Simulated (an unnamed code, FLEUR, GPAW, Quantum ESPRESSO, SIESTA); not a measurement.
# One calculation of SrC2, 6 ways

```
CELL_PARAMETERS angstrom
-2.05715 2.05715 3.38300
2.05715 -2.05715 3.38300
2.05715 2.05715 -3.38300
ATOMIC_POSITIONS crystal
Sr 0.00000 0.00000 0.00000
C 0.58800 0.58800 0.00000
C 0.41200 0.41200 0.00000
```

Alike in all runs: task band structure; functional PBEsol; k mesh 9 × 9 × 9; occupations fermi-dirac, width 0.05 eV; no spin polarisation; no spin-orbit coupling. Pressure is positive in compression and, in plane waves, holds the error of the finite cutoff, which the unnamed code's Pulay term estimates and takes out. Gaps are the smaller of the mesh's and the band path's.

```csv
program and potentials,plane-wave cutoff (eV),notes,band gap (eV),pressure (GPa),largest force (eV/Å)
"unnamed code, PAW datasets made for the crystal",820,-,1.81,4.99,6.594
"FLEUR, all-electron, FLAPW",-,-,1.81,-,-
"Quantum ESPRESSO, GBRV 1.5 PBEsol",612,-,?,?,?
"GPAW, PAW data sets generated for this functional",800,-,1.82,5.18,6.717
"SIESTA, files PseudoDojo sr-pbesol-0.4.1-standard, DZP (energy shift 0.003 Ry; two zetas on semicore shells; d shell added on Sr)",-,atomic basis,1.81,9.51,10.784
"unnamed code, all-electron LAPW, scalar-relativistic",-,-,1.81,4.99,6.593
```

**Question.** Estimate from the other rows what the run with Quantum ESPRESSO, GBRV 1.5 PBEsol gave.

**Answer.** Band gap 1.80 eV; pressure 5.53 GPa; largest force 7.139 eV/Å. The other rows, which needn't bracket it: band gap 1.81 to 1.82; pressure 4.99 to 9.51; largest force 6.593 to 10.784.

Time and hardware (inputs of 3 atoms): PBEsol band structure in Quantum ESPRESSO, 44 s on 2 MPI ranks. The hosts were shared, and the unnamed code was a development build. The version of Quantum ESPRESSO was 7.5.
